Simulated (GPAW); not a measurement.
Crystal: CuCl2.

```
CELL_PARAMETERS angstrom
4.52065 0.00000 0.00000
0.00000 4.52065 0.00000
0.00000 0.00000 4.31771
ATOMIC_POSITIONS crystal
Cu 0.00000 0.00000 0.00000
Cl 0.00000 0.50000 0.00000
Cl 0.50000 0.00000 0.00000
```

Measurements of this composition are mostly on another form, of space group No. 12.

- Program: GPAW 26.7.0
- Task: relaxation of cell and atoms
- Functional: PBEsol
- Potentials or basis: PAW data sets generated in the run's folder for this functional
- Cutoff: 600 eV
- Basis: pw
- k mesh: 5 × 5 × 5
- Occupations: fermi-dirac, width 0.05 eV
- Spin: no spin polarisation

At the start: pressure -1.4 GPa; volume 29.41 Å³/atom.

Q: Where does the relaxation end?

A: Over 3 steps the energy falls by 4.5 meV/atom and the volume is 28.65 Å³/atom (-2.6 %); space group P4/mmm (No. 123, to 0.05 Å).

The path:
```csv
step,energy change (eV),largest force (eV/Å),pressure (GPa),volume (Å³)
1,0.0000,0.0000,-1.36,88.24
2,-0.0036,0.0000,-1.18,87.92
3,-0.0134,0.0000,0.06,85.95
```

Final structure:
```
CELL_PARAMETERS angstrom
4.46236 0.00000 0.00000
0.00000 4.46236 0.00000
0.00000 0.00000 4.31657
ATOMIC_POSITIONS crystal
Cu 0.00000 0.00000 0.00000
Cl 0.00000 0.50000 0.00000
Cl 0.50000 0.00000 0.00000
```

Caveat: with this Cu data set, volumes or pressures lay over 1.5 % or 2 GPa off other programs in two to four cells of ten; the real-space grid changes only in steps as the cell moves; this functional lacks dispersion, which binds the layers, so the pressure and a relaxed spacing across them are unreliable; an odd number of electrons without spin polarisation forces a metal; a magnetic or distorted state may lie lower; the run has no spin polarisation.

Time and hardware: the PBEsol cell relaxation behind this (3 atoms in its input) took 64 s of wall time on one thread of Arm Neoverse V2. The host was shared with other jobs.
